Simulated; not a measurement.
# Computed properties of ZrPt

```yaml
crystal:
  lattice:
    - [3.36011, 0.00000, 0.00000]
    - [0.00000, 3.36011, 0.00000]
    - [0.00000, 0.00000, 3.36011]
  atoms:
    - { symbol: Zr, position: [0.50000, 0.50000, 0.50000] }
    - { symbol: Pt, position: [0.00000, 0.00000, 0.00000] }
```

Atom numbers follow the list: Zr1, Pt2.

Structure from Materials Project entry mp-11554 (possibly hypothetical), not relaxed further.

Spin–orbit coupling is left out, though it moves levels of the heavy atoms by tenths of an eV or more.

All numbers are computed: DFT, PBE, all-electron LAPW, scalar-relativistic; DFT, PBE, PAW with the program's default frozen-core files, scalar-relativistic.

For LAPW: a Γ-centred 10×10×10 k mesh, Fermi–Dirac smearing of 0.05 eV, basis error target 1 meV/atom, no spin polarisation. PAW takes a cutoff of 420 eV at this cell. The runs share mesh, smearing and spin set-up. Values come from LAPW unless marked.

* Pressure at this cell: -8.1 kbar
* Band gap: none: bands cross the Fermi level, a metal
* Density of states at the Fermi level (0.2 eV bin): 1.96 states/eV per cell
* Löwdin charges (with 0.23 e of the cell spilling out of the atomic basis, so their sizes and signs hang on that basis): Zr1 0.14, Pt2 0.08 e
* Bader charges (from the PAW run): Zr1 +1.60, Pt2 -1.60 e
* Volume per atom: 18.97 Å³

Run times: of two timed runs behind this (inputs of 2 atoms), the shorter needed 13 s of wall time and the longer 38 s, on one thread of Arm Neoverse V2. Launch command: `dft run input.yaml --threads 1 --pin off --max-ram 2048MiB --backend cpu --events-out ev --progress --plain --runs-dir out`. The hosts were shared with other jobs. The program was a development build.
